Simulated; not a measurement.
**Polymorphs of Cs2P3**

Computed with DFT PBE, scalar-relativistic, plane waves, PAW. All cells share a 420 eV cutoff and Γ-centred k meshes spaced at most about 0.3 Å⁻¹ (about 0.25 or finer for metals, 2π included). No spin polarisation.

The zero of energy is the elements' standard structures at the same level; no fitted shifts are applied. The references include black phosphorus.

These are static total energies at zero pressure. Larger cells and other orderings weren't all tried, so the list isn't exhaustive. The k mesh leaves some 4 meV/atom of noise in the energy of each metallic cell. Kohn–Sham gaps at this level usually fall short of measured ones. In R32, P6/mmm, R-3m, P-3m1 an odd number of electrons in the primitive cell allows no gap without spin; a larger cell or a magnetic state could open one. The reference form of P is held partly by dispersion forces, which this level lacks.

Invented guesses and database cells were relaxed alike, and ends that match in structure were merged. ΔE counts from the first row. Coordination counts P atoms around Cs (those within 1.25 times the shortest such distance or 1.15 times the sum of covalent radii; a slash parts the counts of unlike sites). The ends were matched against large subsets of the Crystallography Open Database and the Materials Project, so a missing match doesn't prove that a structure is unreported.

| # | reached from | type and space group | atoms | Å³/atom | coordination | ΔE (meV/atom) | gap on mesh (eV) | in databases |
| --- | --- | --- | --- | --- | --- | --- | --- | --- |
| 1 | a cell as deposited in COD | Fmmm (No. 69) | 10 | 37.2 | Cs 8/10 | 0 | 0.84 | COD |
| 2 | Ni3S2 type (R32) | R32 (No. 155) | 5 | 44.2 | Cs 6 | 236 | 0.00 | no match |
| 3 | random cell | P6/mmm (No. 191) | 5 | 46.1 | Cs 6 | 485 | 0.00 | no match |
| 4 | tetradymite type (R-3m) | R-3m (No. 166) | 5 | 33.2 | Cs 9 | 672 | 0.00 | no match |
| 5 | Ga3Ni2 type (P-3m1) | P-3m1 (No. 164) | 5 | 30.7 | Cs 7 | 674 | 0.00 | no match |
| 6 | Th3Ga2 type (P4/mbm) | P4/mbm (No. 127) | 10 | 39.1 | Cs 8 | 759 | 0.00 | no match |

The lowest: Space group Fmmm (No. 69), orthorhombic, a = 9.576 Å, b = 10.154 Å, c = 15.323 Å. Cs on a site of symmetry 222 has 8 P at 3.77–3.86 Å; around Cs on a site of symmetry m2m lie 6 P at 3.59 Å and 4 P at 3.82 Å; around P on a site of symmetry m lie 2 P at 2.17 Å, 6 Cs at 3.59–3.82 Å and 2 P at 3.75–3.77 Å; around P on a site of symmetry mm2 lie 2 P at 2.17 Å, 2 Cs at 3.59 Å, 2 P at 3.77 Å and 4 Cs at 3.86 Å. Its energy over the elements is −0.506 eV/atom. It is a structure that the Crystallography Open Database (COD) lists.

```
Cs P
1.0
     0.00000    5.07680    7.66168
     4.78819    0.00000    7.66168
     4.78819    5.07680    0.00000
Cs P
4 6
Direct
  0.25000 0.25000 0.25000
  0.75000 0.75000 0.75000
  0.71874 0.28126 0.71874
  0.28126 0.71874 0.28126
  0.73313 0.12521 0.26687
  0.87479 0.26687 0.12521
  0.26687 0.87479 0.73313
  0.12521 0.73313 0.87479
  0.85763 0.85763 0.14237
  0.14237 0.14237 0.85763
```

The second: Space group R32 (No. 155), trigonal, a = 7.819 Å, c = 12.523 Å. Cs has 6 P at 3.57–3.58 Å; P has 2 P at 2.19 Å and 4 Cs at 3.57–3.58 Å. Counting P atoms around Cs, the first has Cs 8/10 and the second has Cs 6. The first and the second both hold P–P units of three or more atoms. Cells relaxed within their symmetry can be saddle points.

```
Cs P
1.0
     3.90973    2.25728    4.17447
    -3.90973    2.25728    4.17447
     0.00000   -4.51457    4.17447
Cs P
2 3
Direct
  0.23301 0.23301 0.23301
  0.76699 0.76699 0.76699
  0.50000 0.33807 0.66193
  0.66193 0.50000 0.33807
  0.33807 0.66193 0.50000
```

Some types were kept out of the candidates beforehand, so the set may lack a known form.
